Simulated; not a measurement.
Runs of the program on LaSb. Symmetry: Fm-3m, No. 225, cubic system. Conventional cell: a = 6.490 Å, b = 6.490 Å, c = 6.490 Å, α = 90.00°, β = 90.00°, γ = 90.00°. La (site symmetry m-3m) is surrounded by 6 Sb at 3.25 Å. Sb (site symmetry m-3m) is surrounded by 6 La at 3.25 Å.

| task | level | potentials or basis | U | cell | cutoff (eV) | basis error allowed | pressure (GPa) |
| --- | --- | --- | --- | --- | --- | --- | --- |
| band structure | PBEsol | all-electron LAPW, non-relativistic | - | as given | 161 | 0.001 eV/atom | 0.9 |
| single point | LDA+U | all-electron LAPW, scalar-relativistic | La f U = 6 eV | as given | 162 | 0.001 eV/atom | -1.8 |
| band structure | PBEsol | all-electron LAPW, scalar-relativistic | - | as given | 163 | 0.001 eV/atom | (a) |
| relaxation of cell and atoms | PBEsol+D3(BJ) | all-electron LAPW, scalar-relativistic | - | relaxed | - | 0.001 eV/atom | 0.0 |

Alike in all rows: no spin polarisation; k mesh 7 × 7 × 7; smearing fermi-dirac 0.05 eV.

**Question.** Fill in the values left out.

**Answer.** (a) -0.9.

Caveats: relativity is left out, which matters for the heavier elements (some runs); U is the effective U less J, on atomic orbitals that reach past the spheres (some runs); U without spin polarisation on a metal has little footing (some runs); the U is typed as a test and isn't derived for this compound (some runs).

Not every run made on this cell is shown here.

Wall time of the runs with 2 atoms in the input: PBEsol+D3(BJ) cell relaxation, 4.4 s; LDA+U single point, 4.7 s; PBEsol band structure (2 runs), 7.3 to 18 s each. They ran on 2 threads of various AMD EPYC, Arm Neoverse and Intel Xeon processors. This isn't a like-for-like benchmark. The hosts were shared, so the times are rough. The program was a development build.
